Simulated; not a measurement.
Crystal: SiC (Moissanite 3C).

```xyz
2
Lattice="0.0000 2.1790 2.1790 2.1790 0.0000 2.1790 2.1790 2.1790 0.0000" Properties=species:S:1:pos:R:3 pbc="T T T"
Si    0.0000    0.0000    0.0000
C     3.2685    3.2685    3.2685
```

Base run:

```yaml
Program: an electronic-structure code
Functional: PBE
Potentials_or_basis: all-electron PAW datasets made for the crystal
Cutoff: 340 eV (chosen from the basis error)
k_mesh: 6 × 6 × 6
Occupations: fermi-dirac, width 0.05 eV
Spin: no spin polarisation
```

Its results: band gap on the k mesh 1.35 eV, indirect (least direct gap 4.54 eV); pressure 3.3 GPa.

Question: The run is repeated on the same cell with these changes: functional from PBE to PBE0; cutoff from 340 eV (chosen from the basis error) to 430 eV (chosen from the basis error). What comes out?

Answer: Band gap on the k mesh 2.95 eV, indirect (least direct gap 6.46 eV); pressure -1.6 GPa.

PBE0 gives the wider gap, since exact exchange removes part of the self-interaction.

A k mesh can miss the band edges.

The runs don't all hold the same shells in valence.

Wall times with 2 atoms in the input: PBE single point, 4.3 s; PBE0 single point, 2.8 min. They ran on one thread of Arm Neoverse N1. Each time covers all that its run computed. The hosts were shared, so the times are rough. The program was a development build.
